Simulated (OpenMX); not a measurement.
# AlBW (Cmcm) in OpenMX: notebook

One crystal, AlBW, is run at these levels: PBE; tasks: band structure.

All numbers are computed with OpenMX 3.8.5; they aren't measurements. Logs are shortened: lines on timing, memory, paths and dates and some standing lists are left out, and cuts for length are marked.

## Step 1: The crystal as given

Symmetry: Cmcm, No. 63, orthorhombic system. The conventional cell has a = 3.206 Å, b = 13.917 Å, c = 3.104 Å, α = 90.00°, β = 90.00°, γ = 90.00°. W (site symmetry m2m) is surrounded by 6 B at 2.36 Å and 4 Al at 2.70 Å. Al (site symmetry m2m) has 1 B at 2.30 Å and 4 Al at 2.63 Å as nearest neighbours. Around B (site symmetry m2m) lie 2 B at 1.83 Å.

The cell comes from a database or a generator and needn't be the stable form of this composition.

## Step 2: Band structure, PBE

AlBW.dat reads:

```
System.CurrrentDirectory             ./
System.Name                          AlBW
DATA.PATH                            ./DFT_DATA13
level.of.stdout                      1
level.of.fileout                     0
Species.Number                       3
<Definition.of.Atomic.Species
  W   W7.0-s3p2d2f1          W_PBE13
  Al  Al7.0-s2p2d1           Al_PBE13
  B   B7.0-s2p2d1            B_PBE13
Definition.of.Atomic.Species>

Atoms.Number                         6
Atoms.SpeciesAndCoordinates.Unit     FRAC
<Atoms.SpeciesAndCoordinates
    1  W     0.9095817500    0.0904182500    0.2500000000   6.000  6.000
    2  W     0.0904182500    0.9095817500    0.7500000000   6.000  6.000
    3  Al    0.3001384700    0.6998615300    0.7500000000   1.500  1.500
    4  Al    0.6998615300    0.3001384700    0.2500000000   1.500  1.500
    5  B     0.4654847100    0.5345152900    0.7500000000   1.500  1.500
    6  B     0.5345152900    0.4654847100    0.2500000000   1.500  1.500
Atoms.SpeciesAndCoordinates>

Atoms.UnitVectors.Unit               Ang
<Atoms.UnitVectors
     1.6029803700   -6.9586997800    0.0000000000
     1.6029803700    6.9586997800    0.0000000000
     0.0000000000    0.0000000000    3.1044452500
Atoms.UnitVectors>

scf.XcType                           GGA-PBE
scf.SpinPolarization                 off
scf.ElectronicTemperature            580.226
scf.energycutoff                     400.0
scf.maxIter                          100
scf.EigenvalueSolver                 band
scf.Kgrid                            9 9 9
scf.Mixing.Type                      rmm-diisk
scf.Init.Mixing.Weight               0.05
scf.Min.Mixing.Weight                0.001
scf.Max.Mixing.Weight                0.3
scf.Mixing.History                   25
scf.Mixing.StartPulay                8
scf.criterion                        1.0e-8
scf.stress.tensor                    on
MD.Type                              nomd
Band.dispersion                      on
Band.Nkpath                          12
<Band.kpath
    9   0.000000  0.000000  0.000000    0.263266  0.263266  0.000000  G X
    4   0.263266  0.263266  0.000000    0.000000  0.500000  0.000000  X S
    9   0.000000  0.500000  0.000000    0.000000  0.500000  0.500000  S R
    4   0.000000  0.500000  0.500000    0.263266  0.263266  0.500000  R A
    9   0.263266  0.263266  0.500000    0.000000  0.000000  0.500000  A Z
    9   0.000000  0.000000  0.500000    0.000000  0.000000  0.000000  Z G
    4   0.000000  0.000000  0.000000   -0.500000  0.500000  0.000000  G Y
    8  -0.500000  0.500000  0.000000   -0.263266  0.736734  0.000000  Y X1
    9  -0.263266  0.736734  0.000000   -0.263266  0.736734  0.500000  X1 A1
    8  -0.263266  0.736734  0.500000   -0.500000  0.500000  0.500000  A1 T
    9  -0.500000  0.500000  0.500000   -0.500000  0.500000  0.000000  T Y
    4   0.000000  0.000000  0.500000   -0.500000  0.500000  0.500000  Z T
Band.kpath>
```

Potentials or basis: OpenMX 2013 PBE set, W7.0-s3p2d2f1, Al7.0-s2p2d1, B7.0-s2p2d1, grid cutoff 400 Ry.

Launch:

```
$ openmx AlBW.dat -nt 1 > AlBW.std
```

AlBW.out:

```text
Required cutoff energy (Ryd) for 3D-grids = 400.0000
      Used cutoff energy (Ryd) for 3D-grids = 366.9826, 366.9826, 371.6542
  Num. of grids of a-, b-, and c-axes = 36, 36, 36

  Num.Grid1.    36
  Num.Grid2.    36
  Num.Grid3.    36

  Cell_Volume =    467.376435590636 (Bohr^3)
  GridVol     =      0.010017499048 (Bohr^3)
  Cell vectors (bohr) of the grid cell (gtv)
    gtv_a =  0.084144268455, -0.365278772805,  0.000000000000
    gtv_b =  0.084144268455,  0.365278772805,  0.000000000000
    gtv_c =  0.000000000000,  0.000000000000,  0.162959746362
    |gtv_a| =  0.374845087704
    |gtv_b| =  0.374845087704
    |gtv_c| =  0.162959746362

***********************************************************

***********************************************************
                  SCF history at MD= 1
***********************************************************

   SCF=   1  NormRD=  1.000000000000  Uele= -29.063263882053
   SCF=   2  NormRD=  0.942384760323  Uele= -29.070708550858
   SCF=   3  NormRD=  0.353456807750  Uele= -29.276796709371
   SCF=   4  NormRD=  0.226452047503  Uele= -29.390815272882
   SCF=   5  NormRD=  0.154758683894  Uele= -29.381606454738
   SCF=   6  NormRD=  0.106719870256  Uele= -29.396983388180
   SCF=   7  NormRD=  0.074085495239  Uele= -29.399065207043
   SCF=   8  NormRD=  0.051600645918  Uele= -29.403434701841
   SCF=   9  NormRD=  0.009299724437  Uele= -29.403328727089
   SCF=  10  NormRD=  0.009102659852  Uele= -29.416987074416
   SCF=  11  NormRD=  0.001063501390  Uele= -29.409044179448
   SCF=  12  NormRD=  0.000171685431  Uele= -29.409712080297
   SCF=  13  NormRD=  0.000106379531  Uele= -29.409791630241
   SCF=  14  NormRD=  0.000006508185  Uele= -29.409759223870
   SCF=  15  NormRD=  0.000001365793  Uele= -29.409762179145
   SCF=  16  NormRD=  0.000000210776  Uele= -29.409762244718
   SCF=  17  NormRD=  0.000000784681  Uele= -29.409762295481
   SCF=  18  NormRD=  0.000000015840  Uele= -29.409762311213
   SCF=  19  NormRD=  0.000000000921  Uele= -29.409762303815

***********************************************************
        Total energy (Hartree) at MD = 1
***********************************************************

  Uele.        -29.409762303815

  Ukin.         42.188607661771
  UH0.       -1735.250331102798
  UH1.           0.029490252284
  Una.         -48.036837396779
  Unl.           0.367529915378
  Uxc0.        -17.862136661527
  Uxc1.        -17.862136661527
  Ucore.      1657.966052303926
  Uhub.          0.000000000000
  Ucs.           0.000000000000
  Uzs.           0.000000000000
  Uzo.           0.000000000000
  Uef.           0.000000000000
  UvdW           0.000000000000
  Utot.       -118.459761689271

  Note:
[... 19 lines left out ...]
  (see also PRB 72, 045121(2005) for the energy contributions)

  Chemical potential (Hartree)      -0.220329036715

***********************************************************
           Eigenvalues (Hartree) of SCF KS-eq.
***********************************************************

   Chemical Potential (Hatree) =  -0.22032903671470
   Number of States            =  35.99999999999991
   Eigenvalues
              Up-spin           Down-spin

   kloop=0
   k1=  -0.44444 k2=  -0.44445 k3=  -0.44444

    1   -1.62981304890393  -1.62981304890393
    2   -1.62971805748821  -1.62971805748821
    3   -1.62219068971572  -1.62219068971572
    4   -1.62176850479768  -1.62176850479768
    5   -1.61771618611071  -1.61771618611071
[... 96 lines left out ...]
      6    B      1.266642430  1.266642430   2.533284859   0.000000000

 Sum of MulP: up   =    18.00000 down          =    18.00000
              total=    36.00000 ideal(neutral)=    36.00000

  Decomposed Mulliken populations

    1    W          Up spin      Down spin     Sum           Diff
            multiple
  s           0    0.309020725  0.309020725   0.618041449   0.000000000
   sum over m      0.309020725  0.309020725   0.618041449   0.000000000
  s           1    0.003587953  0.003587953   0.007175906   0.000000000
   sum over m      0.003587953  0.003587953   0.007175906   0.000000000
  s           2    0.001684649  0.001684649   0.003369299   0.000000000
   sum over m      0.001684649  0.001684649   0.003369299   0.000000000
   sum over m+mul  0.314293327  0.314293327   0.628586654   0.000000000
  px          0    0.996766974  0.996766974   1.993533949   0.000000000
  py          0    0.996227609  0.996227609   1.992455218   0.000000000
  pz          0    0.996067437  0.996067437   1.992134874   0.000000000
   sum over m      2.989062020  2.989062020   5.978124041   0.000000000
  px          1    0.141831439  0.141831439   0.283662877   0.000000000
  py          1    0.132878525  0.132878525   0.265757050   0.000000000
  pz          1    0.143283755  0.143283755   0.286567511   0.000000000
   sum over m      0.417993719  0.417993719   0.835987438   0.000000000
   sum over m+mul  3.407055739  3.407055739   6.814111479   0.000000000
  d3z^2-r^2   0    0.442140050  0.442140050   0.884280099   0.000000000
  dx^2-y^2    0    0.444319687  0.444319687   0.888639375   0.000000000
  dxy         0    0.529329843  0.529329843   1.058659685   0.000000000
  dxz         0    0.513363101  0.513363101   1.026726203   0.000000000
  dyz         0    0.502098284  0.502098284   1.004196569   0.000000000
   sum over m      2.431250965  2.431250965   4.862501930   0.000000000
  d3z^2-r^2   1   -0.022654188 -0.022654188  -0.045308376   0.000000000
  dx^2-y^2    1   -0.022737482 -0.022737482  -0.045474965   0.000000000
  dxy         1   -0.014049539 -0.014049539  -0.028099077   0.000000000
  dxz         1   -0.011948867 -0.011948867  -0.023897734   0.000000000
  dyz         1   -0.019759389 -0.019759389  -0.039518779   0.000000000
   sum over m     -0.091149465 -0.091149465  -0.182298931   0.000000000
   sum over m+mul  2.340101500  2.340101500   4.680203000   0.000000000
  f5z^2-3r^2  0    0.024138471  0.024138471   0.048276941   0.000000000
  f5xz^2-xr^2 0    0.036763927  0.036763927   0.073527854   0.000000000
  f5yz^2-yr^2 0    0.034413994  0.034413994   0.068827989   0.000000000
  fzx^2-zy^2  0    0.029493186  0.029493186   0.058986372   0.000000000
  fxyz        0    0.028378700  0.028378700   0.056757400   0.000000000
  fx^3-3*xy^2 0    0.029800155  0.029800155   0.059600310   0.000000000
  f3yx^2-y^3  0    0.033409138  0.033409138   0.066818276   0.000000000
   sum over m      0.216397571  0.216397571   0.432795143   0.000000000
   sum over m+mul  0.216397571  0.216397571   0.432795143   0.000000000

    2    W          Up spin      Down spin     Sum           Diff
            multiple
  s           0    0.309020725  0.309020725   0.618041449   0.000000000
   sum over m      0.309020725  0.309020725   0.618041449   0.000000000
  s           1    0.003587953  0.003587953   0.007175906   0.000000000
   sum over m      0.003587953  0.003587953   0.007175906   0.000000000
  s           2    0.001684649  0.001684649   0.003369299   0.000000000
   sum over m      0.001684649  0.001684649   0.003369299   0.000000000
   sum over m+mul  0.314293327  0.314293327   0.628586654   0.000000000
  px          0    0.996766974  0.996766974   1.993533949   0.000000000
  py          0    0.996227609  0.996227609   1.992455218   0.000000000
  pz          0    0.996067437  0.996067437   1.992134874   0.000000000
   sum over m      2.989062020  2.989062020   5.978124041   0.000000000
  px          1    0.141831439  0.141831439   0.283662877   0.000000000
  py          1    0.132878525  0.132878525   0.265757050   0.000000000
  pz          1    0.143283755  0.143283755   0.286567511   0.000000000
   sum over m      0.417993719  0.417993719   0.835987438   0.000000000
   sum over m+mul  3.407055739  3.407055739   6.814111479   0.000000000
  d3z^2-r^2   0    0.442140050  0.442140050   0.884280099   0.000000000
  dx^2-y^2    0    0.444319687  0.444319687   0.888639375   0.000000000
  dxy         0    0.529329843  0.529329843   1.058659685   0.000000000
  dxz         0    0.513363101  0.513363101   1.026726203   0.000000000
  dyz         0    0.502098284  0.502098284   1.004196569   0.000000000
   sum over m      2.431250965  2.431250965   4.862501930   0.000000000
  d3z^2-r^2   1   -0.022654188 -0.022654188  -0.045308376   0.000000000
  dx^2-y^2    1   -0.022737482 -0.022737482  -0.045474965   0.000000000
  dxy         1   -0.014049539 -0.014049539  -0.028099077   0.000000000
  dxz         1   -0.011948867 -0.011948867  -0.023897734   0.000000000
  dyz         1   -0.019759389 -0.019759389  -0.039518779   0.000000000
   sum over m     -0.091149465 -0.091149465  -0.182298931   0.000000000
   sum over m+mul  2.340101500  2.340101500   4.680203000   0.000000000
  f5z^2-3r^2  0    0.024138471  0.024138471   0.048276941   0.000000000
  f5xz^2-xr^2 0    0.036763927  0.036763927   0.073527854   0.000000000
  f5yz^2-yr^2 0    0.034413994  0.034413994   0.068827989   0.000000000
  fzx^2-zy^2  0    0.029493186  0.029493186   0.058986372   0.000000000
  fxyz        0    0.028378700  0.028378700   0.056757400   0.000000000
  fx^3-3*xy^2 0    0.029800155  0.029800155   0.059600310   0.000000000
  f3yx^2-y^3  0    0.033409138  0.033409138   0.066818276   0.000000000
   sum over m      0.216397571  0.216397571   0.432795143   0.000000000
   sum over m+mul  0.216397571  0.216397571   0.432795143   0.000000000

    3   Al          Up spin      Down spin     Sum           Diff
            multiple
  s           0    0.478072577  0.478072577   0.956145154   0.000000000
   sum over m      0.478072577  0.478072577   0.956145154   0.000000000
  s           1    0.014216610  0.014216610   0.028433220   0.000000000
   sum over m      0.014216610  0.014216610   0.028433220   0.000000000
   sum over m+mul  0.492289187  0.492289187   0.984578373   0.000000000
  px          0    0.225967995  0.225967995   0.451935990   0.000000000
  py          0    0.238471724  0.238471724   0.476943448   0.000000000
  pz          0    0.223069673  0.223069673   0.446139346   0.000000000
   sum over m      0.687509392  0.687509392   1.375018784   0.000000000
  px          1   -0.000758123 -0.000758123  -0.001516246   0.000000000
  py          1   -0.000854049 -0.000854049  -0.001708097   0.000000000
  pz          1   -0.001693817 -0.001693817  -0.003387635   0.000000000
[... 68 lines left out ...]
   sum over m      0.882437856  0.882437856   1.764875712   0.000000000
  px          1   -0.004510408 -0.004510408  -0.009020817   0.000000000
  py          1   -0.010835994 -0.010835994  -0.021671988   0.000000000
  pz          1   -0.000941489 -0.000941489  -0.001882978   0.000000000
   sum over m     -0.016287891 -0.016287891  -0.032575783   0.000000000
   sum over m+mul  0.866149965  0.866149965   1.732299930   0.000000000
  d3z^2-r^2   0    0.018946104  0.018946104   0.037892209   0.000000000
  dx^2-y^2    0    0.017154780  0.017154780   0.034309559   0.000000000
  dxy         0    0.015002635  0.015002635   0.030005271   0.000000000
  dxz         0    0.016523898  0.016523898   0.033047797   0.000000000
  dyz         0    0.022035177  0.022035177   0.044070353   0.000000000
   sum over m      0.089662594  0.089662594   0.179325189   0.000000000
   sum over m+mul  0.089662594  0.089662594   0.179325189   0.000000000

***********************************************************
       xyz-coordinates (Ang) and forces (Hartree/Bohr)
***********************************************************

<coordinates.forces
  6
    1     W     1.60298  -5.70031   0.77611   0.000000003214  0.001287009778  0.000000005257
    2     W     1.60298   5.70031   2.32833  -0.000000003268 -0.001287009778 -0.000000005257
    3    Al     1.60298   2.78155   2.32833  -0.000000001227  0.003485427859  0.000000006417
    4    Al     1.60298  -2.78155   0.77611   0.000000001307 -0.003485427859 -0.000000006417
    5     B     1.60298   0.48036   2.32833  -0.000000005634 -0.000667176272 -0.000000004691
    6     B     1.60298  -0.48036   0.77611   0.000000005608  0.000667176272  0.000000004691
coordinates.forces>

***********************************************************
       Fractional coordinates of the final structure
***********************************************************

     1      W     0.90958175000000   0.09041825000000   0.25000000000000
     2      W     0.09041825000000   0.90958175000000   0.75000000000000
     3     Al     0.30013847000000   0.69986153000000   0.75000000000000
     4     Al     0.69986153000000   0.30013847000000   0.25000000000000
     5      B     0.46548471000000   0.53451529000000   0.75000000000000
     6      B     0.53451529000000   0.46548471000000   0.25000000000000
```

It took 7.1 min on 1 thread of Arm Neoverse V2, shared host; peak memory 1 GiB.

Results:

| Quantity | Value |
| --- | --- |
| Free energy | -3223.4645 eV |
| Pressure | 5.2 GPa |
| Largest force | 0.179 eV/Å |
| Band gap along the path | none (metal or under the smearing width) |

Forces in eV/Å, atoms in the order of the input:
```
W    0.000  0.066  0.000
W    0.000 -0.066  0.000
Al   0.000  0.179  0.000
Al   0.000 -0.179  0.000
B    0.000 -0.034  0.000
B    0.000  0.034  0.000
```

Levels at the corners of the path, in eV from the Fermi level:
```csv
point,band 16,band 17,band 18,band 19,band 20,band 21
Γ,-0.59,0.10,0.33,1.00,1.11,2.06
X,-1.96,-1.77,-1.12,1.08,1.35,1.79
S,-1.98,-1.76,-1.13,1.10,1.33,1.38
R,-2.38,-2.03,-2.03,2.28,2.28,2.58
A,-2.44,-2.03,-2.03,2.41,2.41,2.60
Z,-3.61,-0.07,-0.07,0.33,0.33,2.60
Γ,-0.59,0.10,0.33,1.00,1.11,2.06
Y,0.16,0.32,0.36,0.66,0.71,1.02
X1,-1.96,-1.77,-1.12,1.08,1.35,1.79
A1,-2.44,-2.03,-2.03,2.41,2.41,2.60
T,-3.86,-0.25,-0.25,0.17,0.17,2.12
Y|Z,0.16,0.32,0.36,0.66,0.71,1.02
T,-3.86,-0.25,-0.25,0.17,0.17,2.12
```

Caveat: spin-orbit coupling is left out, which moves the levels of the heavy elements; the basis of atomic orbitals isn't converged, which shifts pressures, moduli and gaps.

(Continued in part 2 of 2.)
